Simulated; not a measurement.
Crystal: GeSe.

```
CELL_PARAMETERS angstrom
0.00000 2.80845 2.80845
2.80845 0.00000 2.80845
2.80845 2.80845 0.00000
ATOMIC_POSITIONS crystal
Se 0.50000 0.50000 0.50000
Ge 0.00000 0.00000 0.00000
```

Measurements of this composition are mostly on another form, of space group No. 62.

- Program: an electronic-structure code
- Task: relaxation of cell and atoms
- Functional: PBEsol
- Potentials or basis: all-electron LAPW, relativistic spinors
- Basis error allowed: 0.001 eV/atom
- k mesh: 6 × 6 × 6
- Occupations: fermi-dirac, width 0.05 eV
- Spin: spin-orbit coupling, no magnetisation

At the start: volume 22.15 Å³/atom.

Where does the relaxation end?

Over 5 steps the energy falls by 4.5 meV/atom and the volume is 21.45 Å³/atom (-3.1 %); space group Fm-3m (No. 225, to 0.05 Å).

The path:
```tsv
step	energy change (eV)	largest force (eV/Å)	volume (Å³)
1	0.0000	0.0000	44.30
2	-0.0050	0.0000	42.01
3	-0.0091	0.0000	42.96
4	-0.0091	0.0000	42.91
5	-0.0091	0.0000	42.91
```

Final structure:
```
Se Ge
1.0
     0.00000    2.77869    2.77869
     2.77869    0.00000    2.77869
     2.77869    2.77869    0.00000
Se Ge
1 1
Direct
  0.50000 0.50000 0.50000
  0.00000 0.00000 0.00000
```

Time and hardware: the PBEsol cell relaxation with spin-orbit coupling behind this (2 atoms in its input) took 2 min (wall time) on one thread of Arm Neoverse V1, with a peak memory of 0.38 GiB. The host was shared, and the program was a development build.
